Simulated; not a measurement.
**A vibration from a frozen displacement in MgO$_{2}$**

Method: DFT PBEsol, scalar-relativistic, plane waves, PAW. The runs took a 420 eV cutoff, a Γ-centred 12×12×12 mesh and Gaussian smearing (0.05 eV). No spin polarisation. Energies are free energies at this smearing, counted from the undisturbed cell; pressure is positive in compression.

The undisturbed cell (relaxed at this level; it needn't be the usual structure):

```xyz
3
Lattice="1.5838 0.9144 3.4574 -1.5838 0.9144 3.4574 0.0000 -1.8288 3.4574" Properties=species:S:1:pos:R:3 pbc="T T T"
Mg    0.0000    0.0000    0.0000
O     0.0000    0.0000    4.4511
O     0.0000    0.0000    5.9210
```

Every O atom is moved by x along the Cartesian unit vector (0.707, 0.707, 0.000); the cell and all other atoms stay fixed. The cell's volume is 30.04 Å³; the moved atoms weigh 31.998 u together and the others 24.305 u. Some rows repeat others by symmetry and weren't run.

```csv
x (Å),ΔE (meV/cell),total force on the moved atoms along the move (eV/Å),pressure (GPa)
-0.3000,410.00,2.9194,6.8812
-0.2625,308.89,2.4783,5.2375
-0.2250,223.74,2.0676,3.8261
-0.1875,153.49,1.6829,2.6416
-0.1500,97.25,1.3200,1.6795
-0.1125,54.27,0.9746,0.9357
-0.0750,23.98,0.6425,0.4067
-0.0375,5.98,0.3190,0.0903
0.0000,0.00,0.0000,-0.0150
0.0375,5.98,-0.3190,0.0903
0.0750,23.98,-0.6425,0.4067
0.1125,54.27,-0.9746,0.9357
0.1500,97.25,-1.3200,1.6795
0.1875,153.49,-1.6829,2.6416
0.2250,223.74,-2.0676,3.8261
0.2625,308.89,-2.4783,5.2375
0.3000,410.00,-2.9194,6.8812
```

**Question.** What frequency belongs to this motion?

**Answer.** The force constant is k = −dF/dx = 8.508 eV/Å², from the parabola through x = -0.0375, 0 and 0.0375. In every cell the moved atoms swing against the rest, so the mass is μ = m₁m₂/(m₁ + m₂) = 13.813 u, and ν̃ = 521.5 cm⁻¹ × √(|k|/μ) = 409 cm⁻¹. To first order in x, and within 1 %, the force on every atom lies along the move and, within each of the two groups, in proportion to the atom's mass, so this is itself a mode at the zone centre of this cell, taken without macroscopic field (the transverse frequency in a polar insulator).

**Question.** How far does the harmonic law reach?

**Answer.** At x = -0.300 Å, kx²/2 = 382.86 meV against the computed 410.00 meV (+7.1 %): the well is still close to harmonic there.

**Question.** The pressure changes with x². What does that say about the frequency under compression?

**Answer.** With E = k(V)x²/2, k ∝ V^(−2γ) and x scaling with the cell as V^(1/3), P − P0 = −∂E/∂V = (2γ − 2/3) ΔE/V. At x = 0.0750 Å, V(P − P0) = 30.04 × 0.42179 / 160.2 eV = 79.09 meV and ΔE = 23.98 meV, so γ = 1/3 + V(P − P0)/(2ΔE) = 1.98. This is the Grüneisen parameter of the motion under uniform scaling of the cell: shrinking the cell evenly by 1 % in volume raises the frequency by about 1.98 %.

Cost: 9 runs of about 3.1 core-minutes in all, on Intel Xeon Platinum 8488C (Sapphire Rapids) (shared hosts).